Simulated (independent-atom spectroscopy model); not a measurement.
# Electron backscattering and penetration of CaAgAs

Material: CaAgAs, density 5.785 g/cm³ (from a cell in the Crystallography Open Database). Simulated by single-scattering Monte Carlo in a thick homogeneous target (6000 tracks per energy, so values carry statistical noise): Dirac partial-wave elastic cross sections of free atoms and continuous slowing down by the Joy-Luo formula, without straggling or secondary electrons. Tracks are followed down to 3 % of the beam energy or 100 eV, whichever is larger.

Beam tilt 70° from the normal.

| beam (keV) | backscatter coefficient | mean exit energy / beam energy | depth holding 99 % of tracks (nm) | median deposition depth (nm) | radius holding 90 % of exits (nm) |
| --- | --- | --- | --- | --- | --- |
| 2 | 0.57 | 0.76 | 38 | 7.8 | 24 |
| 5 | 0.61 | 0.80 | 150 | 34 | 91 |
| 25 | 0.63 | 0.84 | 2000 | 510 | 1100 |

Run: 0.78 s of CPU time on 1 thread of Intel(R) Xeon(R) Processor @ 2.60GHz (shared host), peak memory 0.87 GiB.
